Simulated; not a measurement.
# TiGa (P4/mmm): convergence with ecutrho ratio

Aim: find how far ecutrho ratio must go before the results for TiGa settle, at LDA. This setting moves, with any that are tied to it; all else stays.

All numbers are computed with an electronic-structure code; they aren't measurements. Logs are shortened: lines on timing, memory, paths and dates and some standing lists are left out, and cuts for length are marked.

## 1. The structure

Symmetry: P4/mmm, No. 123, tetragonal system. The conventional cell has a = 2.796 Å, b = 2.796 Å, c = 3.953 Å, α = 90.00°, β = 90.00°, γ = 90.00°. Ga (site symmetry 4/mmm) is surrounded by 8 Ti at 2.80 Å and 4 Ga at 2.80 Å. Ti (site symmetry 4/mmm) is surrounded by 8 Ga at 2.80 Å and 4 Ti at 2.80 Å.

The cell comes from a database or a generator and needn't be the stable form of this composition.

## 2. With ecutrho ratio 4

The input, input.yaml:

```yaml
crystal:
  lattice:
    - [2.7959607906, 0.0, 0.0]
    - [0.0, 2.7959607906, 0.0]
    - [0.0, 0.0, 3.95288802]
  atoms:
    - { symbol: Ga, position: [0.0, 0.0, 0.0] }
    - { symbol: Ti, position: [0.5, 0.5, 0.5] }
hamiltonian:
  xc: lda
  pseudopotentials: { kind: paw_fr }
magnetization:
  noncollinear: true
  spin_orbit: true
kpoints:
  mp_grid: { grid: [8, 8, 6] }
scf:
  occupations: { method: gaussian, width: 0.1 }
output:
  forces: true
  stress: true
  eigenvalues: true
basis:
  ecutrho_ratio: 4
```

Potentials or basis: built-in PAW.

Run with:

```
> dft run input.yaml --threads 2 --pin off --max-ram 5632MiB --backend cpu --events-out ev --progress --plain --runs-dir out
```

Output:

```text
Warning: RAYON_NUM_THREADS=2 ignored (pool sized by the plan → 2); use --threads N
Engine: dft, x86_64-unknown-linux-gnu
Pseudopotentials: kind: paw_fr
Pseudopotential: Ga, paw_fr, valence charge 13, recommended cutoff 420 eV (normal), Ga.paw#standard-fr
Pseudopotential: Ti, paw_fr, valence charge 12, recommended cutoff 420 eV (normal), Ti.paw#standard-fr
Functional definition: SPW92
  exchange = slater_x
  correlation = pw_c
non-collinear run that drives no moment, with spin-orbit: no starting moment large enough to seed its density (crystal.atoms[].spin), no starting occupations that ask for one, no magnetisation constraint and no magnetic field, so the semilocal B_xc is pinned to zero
Crystal: 2 atoms, lattice volume = 30.901 Å³
Basis set: ecut = 420 eV, 609 PW (Γ)
Bands: 34, of which v1, the nominal top of the filled ones, is band 25 counted from 1 (24 counted from 0)
Symmetry: 16 space group operations + 16 with time reversal
Magnetic group: BNS 123.340 (UNI 1000), of the structure as read, at distance tolerance 3.1e-5 Å
k-points: 60 of 384
Projection manifold: j_resolved (fully-relativistic pseudo-atomic orbitals)
Non-local potential: Ga, projectors of the file, l = 0: 2, l = 1: 4, l = 2: 6, l = 3: 2
Non-local potential: Ti, projectors of the file, l = 0: 3, l = 1: 4, l = 2: 6, l = 3: 2
PAW form: soft (Blöchl's): semilocal exchange-correlation on the pseudo side does not see the compensation charge
PAW frozen core: Ga, regenerated for the run's functional, and the local potential with it (the file was generated under x = pbe(κ = 0.804, μ = 0.2195149727645171), c = pbe(β = 0.06672455060314922))
PAW frozen core: Ti, regenerated for the run's functional, and the local potential with it (the file was generated under x = pbe(κ = 0.804, μ = 0.2195149727645171), c = pbe(β = 0.06672455060314922))
PAW one-centre angular grid: Ga, 590 points (default); XC on 64 Gauss nodes
[... 22 lines left out ...]
Internal energy: -6158.468720 eV  (E = F + TS)
E sigma→0 (E₀):  -6158.474809 eV
Entropy (-TS):   -0.012178 eV (-6.089 meV/atom)
Fermi energy:    13.381773 eV
--- Per-component energies (eV) ---
  E_band       = -140.367427
  E_kinetic    = 391.047694
  E_local      = -2396.758670  (includes V_loc(G=0)·N_el)
  E_nonlocal   = 437.549130
  E_hartree    = 1096.609427
  E_xc         = -167.237277
  E_vxc        = -182.506637  (∫ρ·V_xc dr)
  E_paw        = -2910.555366  (= ΣΔE_a)
  E_vpaw       = -582.910217  (= ΣTr[D̂ρ^β])
  E_aug_tail   = -0.000007  (compensation charges beyond the density's cutoff)
  E_ewald      = -2611.184511
  E_core_change = 2.060861  (= ΣΔE_core)
  E_smearing   = -0.012178  (= −TS)
  E_closure    = -0.000000  (closes the sum)
  Σ components = -6158.480898   (vs F -6158.480898, Δ=0.00e0)
--- Forces (eV/Å), atoms counted from 1 ---
  atom   1  Ga     0.00000000    -0.00000000     0.00000000
  atom   2  Ti    -0.00000000    -0.00000000    -0.00000000
  max |Σ_I F_I| component: 8.84e-29 eV/Å
--- Stress (GPa, compression-positive) ---
       -6.503366       0.000000       0.000000
        0.000000      -6.503366       0.000000
        0.000000       0.000000      -7.854180
  P = ⅓ Tr σ = -6.9536 GPa (-69.536 kbar)
--- Band table (eV; the first three rows and the last of 60) ---
  k-point 0: bands = ["-42.6898", "-42.6898", "-19.6107", "-19.6107", "-18.9470", "-18.9470", "-18.7193", "-18.7193", "-1.5502", "-1.5502", "-1.4314", "-1.4314", "-1.0117", "-1.0117", "-0.9743", "-0.9743", "-0.8604", "-0.8604", "3.1794", "3.1794", "11.7675", "11.7675", "12.5208", "12.5208", "13.0443", "13.0443", "15.6289", "15.6289", "15.6516", "15.6516", "16.6317", "16.6317", "20.1093", "20.1093"]
  k-point 1: bands = ["-42.6895", "-42.6895", "-19.6150", "-19.6150", "-18.9493", "-18.9493", "-18.7192", "-18.7192", "-1.5491", "-1.5491", "-1.4262", "-1.4262", "-1.0106", "-1.0106", "-0.9700", "-0.9700", "-0.8593", "-0.8593", "3.4384", "3.4384", "10.5667", "10.5667", "12.5337", "12.5337", "13.5341", "13.5341", "15.4567", "15.4567", "15.4836", "15.4836", "16.6313", "16.6313", "21.2915", "21.2915"]
  k-point 2: bands = ["-42.6890", "-42.6890", "-19.6237", "-19.6237", "-18.9538", "-18.9538", "-18.7190", "-18.7190", "-1.5468", "-1.5468", "-1.4159", "-1.4159", "-1.0086", "-1.0086", "-0.9614", "-0.9614", "-0.8572", "-0.8572", "4.1063", "4.1063", "8.8302", "8.8302", "12.5600", "12.5600", "13.9088", "13.9088", "15.1573", "15.1573", "15.1901", "15.1901", "16.6305", "16.6305", "23.0386", "23.0386"]
  k-point 59: bands = ["-42.5545", "-42.5545", "-19.7999", "-19.7999", "-19.1860", "-19.1860", "-19.0966", "-19.0966", "-1.4821", "-1.4821", "-1.4135", "-1.4135", "-1.0624", "-1.0624", "-0.8671", "-0.8671", "-0.7867", "-0.7867", "10.5248", "10.5248", "10.7131", "10.7131", "10.7733", "10.7733", "12.9415", "12.9415", "15.5520", "15.5520", "17.6699", "17.6699", "18.0192", "18.0192", "18.4683", "18.4683"]
```

Run time: 9.9 s. Hardware: 2 threads of Intel Xeon at 2.50GHz (Skylake/Cascade Lake), shared host; peak memory 0.51 GiB.

What came out:

```yaml
Free_energy: -6158.4809 eV
Pressure: -7.0 GPa
Band_gap_on_the_k_mesh: none (metal or under the smearing width)
```

## 3. With ecutrho ratio 5

input.yaml: that of step 2 with these lines changed.

```diff
@@ -23,2 +23,2 @@
 basis:
-  ecutrho_ratio: 4
+  ecutrho_ratio: 5
```

Potentials or basis: built-in PAW.

Run with:

```
> dft run input.yaml --threads 2 --pin off --max-ram 5632MiB --backend cpu --events-out ev --progress --plain --runs-dir out
```

It took 10 s on 2 threads of Intel Xeon at 2.50GHz (Skylake/Cascade Lake), shared host; peak memory 0.53 GiB.

Results:

| Quantity | Value |
| --- | --- |
| Free energy | -6158.4809 eV |
| Pressure | -7.0 GPa |
| Band gap on the k mesh | none (metal or under the smearing width) |

## 4. With ecutrho ratio 6

input.yaml: that of step 3 with these lines changed.

```diff
@@ -23,2 +23,2 @@
 basis:
-  ecutrho_ratio: 5
+  ecutrho_ratio: 6
```

Run with:

```
> dft run input.yaml --threads 2 --pin off --max-ram 5632MiB --backend cpu --events-out ev --progress --plain --runs-dir out
```

Run time: 11 s. Hardware: 2 threads of Intel Xeon at 2.50GHz (Skylake/Cascade Lake), shared host; peak memory 0.53 GiB.

Results:

| Quantity | Value |
| --- | --- |
| Free energy | -6158.4809 eV |
| Pressure | -7.0 GPa |
| Band gap on the k mesh | none (metal or under the smearing width) |

## 5. With ecutrho ratio 8

input.yaml: that of step 4 with these lines changed.

```diff
@@ -23,2 +23,2 @@
 basis:
-  ecutrho_ratio: 6
+  ecutrho_ratio: 8
```

Run with:

```
> dft run input.yaml --threads 2 --pin off --max-ram 5632MiB --backend cpu --events-out ev --progress --plain --runs-dir out
```

Wall time 11 s (2 threads of Intel Xeon at 2.50GHz (Skylake/Cascade Lake), shared host); peak memory 0.54 GiB.

It converged, with:

- Free energy: -6158.4809 eV
- Pressure: -7.0 GPa
- Band gap on the k mesh: none (metal or under the smearing width)

## 6. With ecutrho ratio 10

input.yaml: that of step 5 with these lines changed.

```diff
@@ -23,2 +23,2 @@
 basis:
-  ecutrho_ratio: 8
+  ecutrho_ratio: 10
```

Potentials or basis: built-in PAW.

Run with:

```
> dft run input.yaml --threads 2 --pin off --max-ram 5632MiB --backend cpu --events-out ev --progress --plain --runs-dir out
```

Wall time 11 s (2 threads of Intel Xeon at 2.50GHz (Skylake/Cascade Lake), shared host); peak memory 0.56 GiB.

Results (log left out):

```yaml
Free_energy: -6158.4809 eV
Pressure: -7.0 GPa
Band_gap_on_the_k_mesh: none (metal or under the smearing width)
```

## 7. With ecutrho ratio 12

input.yaml: that of step 6 with these lines changed.

```diff
@@ -23,2 +23,2 @@
 basis:
-  ecutrho_ratio: 10
+  ecutrho_ratio: 12
```

Run with:

```
> dft run input.yaml --threads 2 --pin off --max-ram 5632MiB --backend cpu --events-out ev --progress --plain --runs-dir out
```

Wall time 11 s (2 threads of Intel Xeon at 2.50GHz (Skylake/Cascade Lake), shared host); peak memory 0.58 GiB.

The run converged. Its results:

| Item | Value |
| --- | --- |
| Free energy | -6158.4809 eV |
| Pressure | -7.0 GPa |
| Band gap on the k mesh | none (metal or under the smearing width) |

## 8. Summary

```
ecutrho ratio  energy less the tightest run, at zero smearing (meV/atom)  SCF cycles  CPU time (s)  peak memory (GiB)
            4                                                       0.00           8            18               0.51
            5                                                       0.00           8            19               0.53
            6                                                       0.00           8            19               0.53
            8                                                       0.00           8            19               0.54
           10                                                       0.00           8            20               0.56
           12                                                       0.00           8            20               0.58
```

Against the tightest run, the energy stays within 1 meV/atom from 4 on. The tightest run that finished is the yardstick and may itself not be fully converged.

Caveats: the PAW data sets come from PBE, with cores solved anew for the run's functional, which leaves a small shift of forces and pressure.
